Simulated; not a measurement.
**BaAlGeH: relaxation**

Input:

```yaml
crystal:
  lattice:
    - [2.197327, 3.80588, 0.0]
    - [-2.197327, 3.80588, 0.0]
    - [0.0, 0.0, 5.275863]
  atoms:
    - { symbol: Ba, position: [0.0, 0.0, 0.0] }
    - { symbol: Al, position: [0.66667, 0.66666, 0.5395] }
    - { symbol: Ge, position: [0.33333, 0.33334, 0.4551] }
    - { symbol: H, position: [0.66667, 0.66666, 0.8703] }
  symmetry: { tolerance: 0.0003 }
kpoints:
  mp_grid: { grid: [8, 8, 6], shift: [0, 0, 0] }
magnetization:
  spin_polarized: false
scf:
  occupations: { method: fermi_dirac }
  lower_state_search: "off"
hamiltonian:
  pseudopotentials: { kind: paw }
  xc: pbe
basis:
  ecutwfc: 420
  fft_grid_basis: typed
relax:
  max_steps: 60
  cell: { p_target: 0.0 }
output:
  forces: true
  stress: true
  eigenvalues: true
  bader: true
  populations: true
  elf: true
  write_potential: true
  volumetric_format: npy
  dos:
    e_range: [-12, 8]
    de: 0.05
    projected: { site_lists: { Al: [Al], Ba: [Ba], Ge: [Ge], H: [H] } }
  write_density: true
checkpoint:
  read: saved_state
```

The command:

```bash
dft run input.yaml --threads 2 --pin off --max-ram 3584MiB --backend cpu --events-out ev --progress --plain --runs-dir out
```

Origin of the cell: a database entry, scaled a little.

The smearing width isn't typed, so it takes its default of 0.1 eV.

The saved state is a converged single point of the same cell.

Steps («new basis» is an SCF on plane waves selected anew at the same cell):

| step | ΔF (meV/atom) | max force component (eV/Å) | P (GPa) | volume (Å³) | SCF iterations | step was |
| --- | --- | --- | --- | --- | --- | --- |
| 1 | 0.0 | 0.068 | -0.80 | 88.24 | 5 | accepted |
| 2 | 6.6 | 0.383 | 1.23 | 84.70 | 6 | rejected |
| 3 | -1.1 | 0.046 | -0.27 | 87.22 | 8 | accepted |
| 4 | -1.1 | 0.088 | 0.01 | 86.72 | 5 | rejected |
| 5 | -1.3 | 0.004 | 0.02 | 86.70 | 7 | accepted |
| 6 | -1.2 | 0.004 | 0.01 | 86.70 | 4 | new basis |

Step 1, with forces in eV/Å:

```xyz
4
Lattice="2.197 3.806 0.000 -2.197 3.806 0.000 0.000 0.000 5.276" Properties=species:S:1:pos:R:3:forces:R:3 pbc="T T T" step=1
Ba    0.000    0.000    0.000    0.000    0.000    0.007
Al    0.000    5.075    2.846    0.000    0.000    0.054
Ge    0.000    2.537    2.401    0.000    0.000   -0.068
H     0.000    5.075    4.592    0.000    0.000    0.006
```

Step 3, with forces in eV/Å:

```xyz
4
Lattice="2.190 3.793 0.000 -2.190 3.793 0.000 0.000 0.000 5.249" Properties=species:S:1:pos:R:3:forces:R:3 pbc="T T T" step=3
Ba    0.000    0.000    0.009    0.000    0.000   -0.035
Al    0.000    5.058    2.834    0.000    0.000    0.046
Ge    0.000    2.529    2.368    0.000    0.000    0.000
H     0.000    5.058    4.577    0.000    0.000   -0.010
```

Step 6, with forces in eV/Å:

```xyz
4
Lattice="2.186 3.786 0.000 -2.186 3.786 0.000 0.000 0.000 5.237" Properties=species:S:1:pos:R:3:forces:R:3 pbc="T T T" step=6
Ba    0.000    0.000    0.001    0.000    0.000    0.001
Al    0.000    5.049    2.832    0.000    0.000   -0.004
Ge    0.000    2.524    2.363    0.000    0.000   -0.001
H     0.000    5.049    4.571    0.000    0.000    0.004
```

```
Free energy lowered by                                                                 : 1.2 meV/atom
Volume change                                                                          : -1.74 %
Final pressure                                                                         : 0.01 GPa
Relaxation steps listed                                                                : 6
Formation energy (elements under the same functional, gases as molecules, uncorrected) : -0.533 eV/atom
```

Caveats: the relaxation held the start's symmetry, so the end may be a saddle point.

The run took 57 s on 2 threads of Arm Neoverse V1 (shared host), peak memory 0.4 GiB, from a saved density.
